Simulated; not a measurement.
# AlH3 (R-3c) at 2 levels of theory

One geometry, relaxed with PBE; plane waves with PAW potentials, scalar-relativistic. No spin polarisation. Gaps are the least over mesh and band path; pressure is positive in compression.

```xyz
8
Lattice="2.2439 1.2955 3.9482 -2.2439 1.2955 3.9482 0.0000 -2.5911 3.9482" Properties=species:S:1:pos:R:3 pbc="T T T"
Al    0.0000    0.0000    0.0000
Al    0.0000    0.0000    5.9222
H     0.5642    1.2955    6.9093
H    -1.4041   -0.1592    6.9093
H     0.8399   -1.1364    6.9093
H    -0.5642   -1.2955    4.9352
H     1.4041    0.1592    4.9352
H    -0.8399    1.1364    4.9352
```

| level | cutoff (eV) | k mesh | gap (eV) | pressure (GPa) |
| --- | --- | --- | --- | --- |
| PBE | 420 | 6×6×6 | 2.15 | 0.0 |

Task: What comes out on the same cell with r2SCAN?

Result:
| level | cutoff (eV) | k mesh | gap (eV) | pressure (GPa) |
| --- | --- | --- | --- | --- |
| r2SCAN | 500 | 6×6×6 | 2.80 | -2.1 |

It was relaxed from a cell as deposited in COD.

Wall times with 8 atoms in the input, where recorded: PBE cell relaxation, 11 s; PBE single point, 62 s; r2SCAN single point, 78 s. They ran on one thread of Arm Neoverse V2. This isn't a like-for-like benchmark. The hosts were shared, and the program was a development build.
